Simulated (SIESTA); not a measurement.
The system is CrN.

```xyz
2
Lattice="1.5046 0.8687 2.2801 -1.5046 0.8687 2.2801 0.0000 -1.7373 2.2801" Properties=species:S:1:pos:R:3 pbc="T T T"
Cr    0.0164    0.0320   -0.0017
N    -0.0533    0.0342    3.4080
```

The cell is a database's computed one.

The cell isn't the ideal one: atoms moved at random, drawn with an rms of 0.05 Å.

Base run:

- Program: SIESTA 5.4.2
- Functional: PBE
- Potentials or basis: PseudoDojo 0.4 standard (PBE files)
- Basis: DZP (energy shift 0.003 Ry; two zetas on semicore shells)
- Grid cutoff: 800 Ry
- Energy shift: 0.003 Ry
- k mesh: 11 × 11 × 11
- Occupations: fermi-dirac, width 0.05 eV
- Spin: collinear spin, ferromagnetic start
- Starting moments: [3.0, 0.0] μB

Its results: band gap on the k mesh none (metal or under the smearing width); pressure 1.8 GPa; net moment 2.50 μB per cell; site moments Cr +2.57; N -0.07 μB; largest force 0.091 eV/Å.

Problem. The run is repeated on the same cell with these changes: functional from PBE to PBEsol; potentials or basis from PseudoDojo 0.4 standard (PBE files) to PseudoDojo 0.4 standard (PBEsol files). What comes out?

Solution. Band gap on the k mesh none (metal or under the smearing width); pressure -10.4 GPa; net moment 2.36 μB per cell; site moments Cr +2.45; N -0.09 μB; largest force 0.073 eV/Å.

Caveats: the basis of atomic orbitals isn't converged, which shifts pressures, moduli and gaps; a cell with one magnetic atom can't hold antiferromagnetic order, which such compounds often take.

Wall times with 2 atoms in the input: PBE single point, 4.6 min; PBEsol single point, 4.9 min. They ran on one thread of Arm Neoverse V1. Launch command: `siesta < CrN.fdf > CrN.out 2>&1`. The times give a sense of scale, and aren't a controlled comparison. The hosts were shared with other jobs.
